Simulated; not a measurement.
A relaxation computed with an electronic-structure code, from input to last step.

```yaml
crystal:
  lattice:
    - [-3.9153252913, -3.9153252913, 0.0]
    - [-3.9153252913, 3.9153252913, 0.0]
    - [1.9576626457, 1.9576626457, -5.1144785727]
  atoms:
    - { symbol: Zr, position: [0.5, 0.5, 0.0] }
    - { symbol: Ti, position: [1.0, 0.0, 1.0] }
    - { symbol: Ti, position: [0.0, 0.75, 0.5] }
    - { symbol: Zr, position: [0.5, 0.25, 0.5] }
    - { symbol: O, position: [0.7038381993, 0.5, 0.4076763985] }
    - { symbol: O, position: [0.2038381993, 0.0, 0.4076763985] }
    - { symbol: O, position: [0.2961618007, 0.5, 0.5923236015] }
    - { symbol: O, position: [0.7961618007, 0.0, 0.5923236015] }
    - { symbol: O, position: [0.7961618007, 0.75, 0.0923236015] }
    - { symbol: O, position: [0.2961618007, 0.25, 0.0923236015] }
    - { symbol: O, position: [0.2038381993, 0.75, 0.9076763985] }
    - { symbol: O, position: [0.7038381993, 0.25, 0.9076763985] }
basis:
  ecutwfc: 420
kpoints:
  mp_grid: { grid: [6, 6, 6] }
hamiltonian:
  xc: pbe
scf:
  occupations: { method: gaussian, width: 0.02 }
output:
  forces: true
  stress: true
  eigenvalues: true
relax:
  adjacent_minimum: "off"
  f_tol: 0.015
  max_steps: 60
  cell: { stress_tol: 0.15 }
```

```bash
dft run input.yaml --threads 2 --pin off --max-ram 5120MiB --backend cpu --events-out ev --progress --plain --runs-dir out
```

Theory: DFT PBE, scalar-relativistic, plane waves, PAW.

Of 7 frames 7 are shown, positions in Å and forces in eV/Å; the SCF threshold varies from step to step. Steps run on the plane waves of an earlier cell, with a Pulay correction in the pressure. The basis is chosen afresh for the last frame, the zero of the energies, and at times for earlier ones too; energy and pressure step there, also at an unchanged geometry.

```xyz
12
Lattice="-3.9153 -3.9153 0.0000 -3.9153 3.9153 0.0000 1.9577 1.9577 -5.1145" Properties=species:S:1:pos:R:3:forces:R:3 pbc="T T T" step=1 free_energy_over_end_meV_per_atom=60.15 pressure_GPa=2.81
Zr   -3.9153    0.0000    0.0000   -0.1388    0.1388    0.0000
Ti   -1.9577   -1.9577   -5.1145    0.0931   -0.0931    0.0000
Ti   -1.9577    3.9153   -2.5572   -0.0931    0.0931    0.0000
Zr   -1.9577    0.0000   -2.5572    0.1388   -0.1388    0.0000
O    -3.9153    0.0000   -2.0851   -2.2189    0.0077   -0.9020
O     0.0000    0.0000   -2.0851    2.2951   -0.0101    0.7896
O    -1.9577    1.9577   -3.0294   -0.0077    2.2189    0.9020
O    -1.9577   -1.9577   -3.0294    0.0101   -2.2951   -0.7896
O    -5.8730    0.0000   -0.4722   -2.2951    0.0101   -0.7896
O    -1.9577    0.0000   -0.4722    2.2189   -0.0077    0.9020
O    -1.9577    3.9153   -4.6423   -0.0101    2.2951    0.7896
O    -1.9577    0.0000   -4.6423    0.0077   -2.2189   -0.9020
12
Lattice="-3.9282 -3.9282 0.0128 -3.9291 3.9291 0.0000 1.9725 1.9725 -5.1570" Properties=species:S:1:pos:R:3:forces:R:3 pbc="T T T" step=2 free_energy_over_end_meV_per_atom=4.34 pressure_GPa=-2.05
Zr   -3.9447    0.0166    0.0064   -0.1741    0.1741    0.0000
Ti   -1.9462   -1.9652   -5.1442    0.1493   -0.1493    0.0000
Ti   -1.9701    3.9425   -2.5785   -0.1493    0.1493    0.0000
Zr   -1.9440   -0.0117   -2.5721    0.1741   -0.1741    0.0000
O    -3.9769    0.0079   -2.1320   -0.3011    0.0285    0.1125
O     0.0648   -0.0043   -2.0528    0.0381   -0.0135   -0.1580
O    -1.9636    2.0212   -3.0122   -0.0285    0.3011   -0.1125
O    -1.9514   -2.0205   -3.0914    0.0135   -0.0381    0.1580
O    -5.9536    0.0092   -0.5129   -0.0381    0.0135    0.1580
O    -1.9118   -0.0030   -0.4336    0.3011   -0.0285   -0.1125
O    -1.9649    3.9979   -4.6313   -0.0135    0.0381   -0.1580
O    -1.9527   -0.0439   -4.7106    0.0285   -0.3011    0.1125
12
Lattice="-3.9083 -3.9083 -0.0319 -3.9192 3.9192 0.0000 1.9333 1.9333 -5.1174" Properties=species:S:1:pos:R:3:forces:R:3 pbc="T T T" step=3 free_energy_over_end_meV_per_atom=1.65 pressure_GPa=-0.09
Zr   -3.9297    0.0213   -0.0160   -0.1746    0.1746    0.0000
Ti   -1.9578   -1.9922   -5.1493    0.0772   -0.0772    0.0000
Ti   -1.9900    3.9233   -2.5587   -0.0772    0.0772    0.0000
Zr   -1.9514   -0.0236   -2.5747    0.1746   -0.1746    0.0000
O    -3.9913    0.0099   -2.1475    0.1248   -0.0051    0.0861
O     0.0506   -0.0160   -2.0519    0.1364    0.0058   -0.1404
O    -1.9849    2.0163   -3.0018    0.0051   -0.1248   -0.0861
O    -1.9590   -2.0256   -3.0975   -0.0058   -0.1364    0.1404
O    -5.9317    0.0138   -0.5387   -0.1364   -0.0058    0.1404
O    -1.8898   -0.0121   -0.4431   -0.1248    0.0051   -0.0861
O    -1.9888    3.9567   -4.6106    0.0058    0.1364   -0.1404
O    -1.9629   -0.0852   -4.7062   -0.0051    0.1248    0.0861
12
Lattice="-3.9038 -3.9038 -0.0303 -3.9162 3.9162 0.0000 1.9321 1.9321 -5.1242" Properties=species:S:1:pos:R:3:forces:R:3 pbc="T T T" step=4 free_energy_over_end_meV_per_atom=0.38 pressure_GPa=0.15
Zr   -3.9364    0.0327   -0.0152   -0.0298    0.0298    0.0000
Ti   -1.9561   -1.9873   -5.1545   -0.0201    0.0201    0.0000
Ti   -1.9867    3.9188   -2.5621    0.0201   -0.0201    0.0000
Zr   -1.9384   -0.0333   -2.5773    0.0298   -0.0298    0.0000
O    -3.9795    0.0132   -2.1385   -0.0703   -0.0311   -0.0068
O     0.0632   -0.0124   -2.0658    0.0040   -0.0174   -0.0272
O    -1.9849    2.0078   -3.0160    0.0311    0.0703    0.0068
O    -1.9593   -2.0349   -3.0887    0.0174   -0.0040    0.0272
O    -5.9380    0.0118   -0.5266   -0.0040    0.0174    0.0272
O    -1.8954   -0.0138   -0.4539    0.0703    0.0311    0.0068
O    -1.9835    3.9664   -4.6279   -0.0174    0.0040   -0.0272
O    -1.9579   -0.0763   -4.7006   -0.0311   -0.0703   -0.0068
12
Lattice="-3.9038 -3.9038 -0.0201 -3.9143 3.9143 0.0000 1.9387 1.9387 -5.1348" Properties=species:S:1:pos:R:3:forces:R:3 pbc="T T T" step=5 free_energy_over_end_meV_per_atom=0.23 pressure_GPa=0.04
Zr   -3.9347    0.0310   -0.0101   -0.0218    0.0218    0.0000
Ti   -1.9491   -1.9809   -5.1549   -0.0033    0.0033    0.0000
Ti   -1.9823    3.9210   -2.5674    0.0033   -0.0033    0.0000
Zr   -1.9354   -0.0296   -2.5774    0.0218   -0.0218    0.0000
O    -3.9780    0.0113   -2.1341   -0.0372   -0.0138    0.0057
O     0.0662   -0.0114   -2.0693   -0.0169   -0.0123   -0.0170
O    -1.9763    2.0130   -3.0208    0.0138    0.0372   -0.0057
O    -1.9536   -2.0312   -3.0856    0.0123    0.0169    0.0170
O    -5.9363    0.0128   -0.5182    0.0169    0.0123    0.0170
O    -1.8921   -0.0099   -0.4534    0.0372    0.0138   -0.0057
O    -1.9778    3.9713   -4.6367   -0.0123   -0.0169   -0.0170
O    -1.9551   -0.0729   -4.7015   -0.0138   -0.0372    0.0057
12
Lattice="-3.9017 -3.9017 -0.0154 -3.9125 3.9125 0.0000 1.9408 1.9408 -5.1448" Properties=species:S:1:pos:R:3:forces:R:3 pbc="T T T" step=6 free_energy_over_end_meV_per_atom=0.19 pressure_GPa=0.00
Zr   -3.9330    0.0313   -0.0077    0.0079   -0.0079    0.0000
Ti   -1.9441   -1.9777   -5.1601   -0.0126    0.0126    0.0000
Ti   -1.9808    3.9216   -2.5724    0.0126   -0.0126    0.0000
Zr   -1.9327   -0.0282   -2.5801   -0.0079    0.0079    0.0000
O    -3.9771    0.0088   -2.1318   -0.0017   -0.0023   -0.0009
O     0.0669   -0.0148   -2.0731    0.0086    0.0008    0.0000
O    -1.9697    2.0162   -3.0283    0.0023    0.0017    0.0009
O    -1.9461   -2.0278   -3.0870   -0.0008   -0.0086    0.0000
O    -5.9326    0.0179   -0.5146   -0.0086   -0.0008    0.0000
O    -1.8886   -0.0057   -0.4559    0.0017    0.0023    0.0009
O    -1.9788    3.9717   -4.6455    0.0008    0.0086    0.0000
O    -1.9552   -0.0723   -4.7042   -0.0023   -0.0017   -0.0009
12
Lattice="-3.9017 -3.9017 -0.0154 -3.9125 3.9125 0.0000 1.9408 1.9408 -5.1448" Properties=species:S:1:pos:R:3:forces:R:3 pbc="T T T" step=7 free_energy_over_end_meV_per_atom=0.00 pressure_GPa=0.00
Zr   -3.9330    0.0313   -0.0077    0.0079   -0.0079    0.0000
Ti   -1.9441   -1.9777   -5.1601   -0.0127    0.0127    0.0000
Ti   -1.9808    3.9216   -2.5724    0.0127   -0.0127    0.0000
Zr   -1.9327   -0.0282   -2.5801   -0.0079    0.0079    0.0000
O    -3.9771    0.0088   -2.1318   -0.0017   -0.0023   -0.0004
O     0.0669   -0.0148   -2.0731    0.0087    0.0008   -0.0002
O    -1.9697    2.0162   -3.0283    0.0023    0.0017    0.0004
O    -1.9461   -2.0278   -3.0870   -0.0008   -0.0087    0.0002
O    -5.9326    0.0179   -0.5146   -0.0087   -0.0008    0.0002
O    -1.8886   -0.0057   -0.4559    0.0017    0.0023    0.0004
O    -1.9788    3.9717   -4.6455    0.0008    0.0087   -0.0002
O    -1.9552   -0.0723   -4.7042   -0.0023   -0.0017   -0.0004
```

Time: 3.2 min on 2 threads of Arm Neoverse V2, with other jobs on the host, peak memory 0.84 GiB.